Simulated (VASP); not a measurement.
Re2C:

```
Re C
1.0
     2.85577    0.00000    0.00000
    -1.42789    2.47317    0.00000
     0.00000    0.00000    9.86286
Re C
4 2
Direct
  0.33333 0.66667 0.89165
  0.66667 0.33333 0.39165
  0.66667 0.33333 0.10835
  0.33333 0.66667 0.60835
  0.66667 0.33333 0.75000
  0.33333 0.66667 0.25000
```

The cell is a database's computed one.

| Property | Result |
| --- | --- |
| Program | VASP 6.6.1 |
| Task | relaxation of cell and atoms |
| Functional | BLYP |
| Dispersion | D4 |
| Potentials or basis | VASP PAW PBE potentials, release 64 (Re, C) |
| Cutoff | 600 eV |
| k mesh | 11 × 11 × 3 |
| Occupations | fermi-dirac, width 0.05 eV |
| Spin | no spin polarisation |

At the start: pressure 6.5 GPa; volume 11.61 Å³/atom.

Question: How do energy, volume and symmetry change on relaxing?

Answer: Over 11 steps the energy falls by 4.0 meV/atom and the volume is 11.79 Å³/atom (+1.6 %); space group P6_3/mmc (No. 194, to 0.05 Å).

The path:
```csv
step,energy change (eV),largest force (eV/Å),pressure (GPa),volume (Å³)
1,0.0000,0.2635,6.54,69.66
2,0.2233,0.5322,-18.75,74.55
3,-0.0237,0.0357,-0.19,70.78
4,-0.0237,0.0420,-0.09,70.76
5,-0.0237,0.0457,0.04,70.73
6,-0.0239,0.0389,0.18,70.73
7,-0.0240,0.0020,0.14,70.73
8,-0.0240,0.0035,0.14,70.73
9,-0.0240,0.0052,0.14,70.73
10,-0.0240,0.0044,-0.28,70.81
11,-0.0240,0.0018,-0.01,70.75
```

Final structure:
```yaml
crystal:
  lattice:
    - [2.87124, 0.00000, 0.00000]
    - [-1.43562, 2.48656, 0.00000]
    - [0.00000, 0.00000, 9.90995]
  atoms:
    - { symbol: Re, position: [0.33333, 0.66667, 0.89206] }
    - { symbol: Re, position: [0.66667, 0.33333, 0.39206] }
    - { symbol: Re, position: [0.66667, 0.33333, 0.10794] }
    - { symbol: Re, position: [0.33333, 0.66667, 0.60794] }
    - { symbol: C, position: [0.66667, 0.33333, 0.75000] }
    - { symbol: C, position: [0.33333, 0.66667, 0.25000] }
```

Caveat: the PAW data sets were made with another functional, which shifts forces and pressure a little; pairwise dispersion overbinds metals, which lowers pressure and volume.

Timing: the BLYP+D4 cell relaxation behind this (6 atoms in its input) took 7.3 min on one MPI rank of Intel Xeon Platinum 8259CL (Skylake/Cascade Lake). Launch command: `mpirun -np 1 vasp_std > vasp.out`. The host was shared, so the time is rough.
